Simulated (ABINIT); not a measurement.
The system is TiRh.

```
Rh Ti
1.0
     2.98800    0.00000    0.00000
     0.00000    2.98800    0.00000
     0.00000    0.00000    3.35000
Rh Ti
1 1
Direct
  0.00000 0.00000 0.00000
  0.50000 0.50000 0.50000
```

| Quantity | Value |
| --- | --- |
| Program | ABINIT 10.8.3 (patched build) |
| Task | relaxation of cell and atoms |
| Functional | LDA |
| Potentials or basis | JTH PAW LDA v2.0 |
| Cutoff | 435 eV |
| k mesh | 7 × 7 × 6 |
| Occupations | fermi-dirac, width 0.05 eV |
| Spin | no spin polarisation |

At the start: pressure -11.8 GPa; volume 14.95 Å³/atom.

How do energy, volume and symmetry change on relaxing?

Over 9 steps the energy falls by 33.9 meV/atom and the volume is 14.08 Å³/atom (-5.8 %); space group P4/mmm (No. 123, to 0.05 Å).

Step by step:
```
step  energy change (eV)  largest force (eV/Å)  pressure (GPa)  volume (Å³)
   1              0.0000                0.0000          -11.80        29.91
   2             -0.0570                0.0000           -5.05        28.84
   3             -0.0678                0.0000            0.48        28.11
   4             -0.0678                0.0000           -0.02        28.17
   5             -0.0678                0.0000            0.00        28.17
   6             -0.0678                0.0000            0.02        28.17
   7             -0.0678                0.0000            0.02        28.17
   8             -0.0678                0.0000            0.01        28.17
   9             -0.0678                0.0000            0.00        28.17
```

Final structure:
```
CELL_PARAMETERS angstrom
2.93013 0.00000 0.00000
0.00000 2.93013 0.00000
0.00000 0.00000 3.28084
ATOMIC_POSITIONS crystal
Rh 0.00000 0.00000 0.00000
Ti 0.50000 0.50000 0.50000
```

Cost: the LDA cell relaxation behind this (2 atoms in its input) took 2.2 min of wall time on one thread of Arm Neoverse V2. Command: `abinit run.abi > log 2>&1`. The host was shared with other jobs.
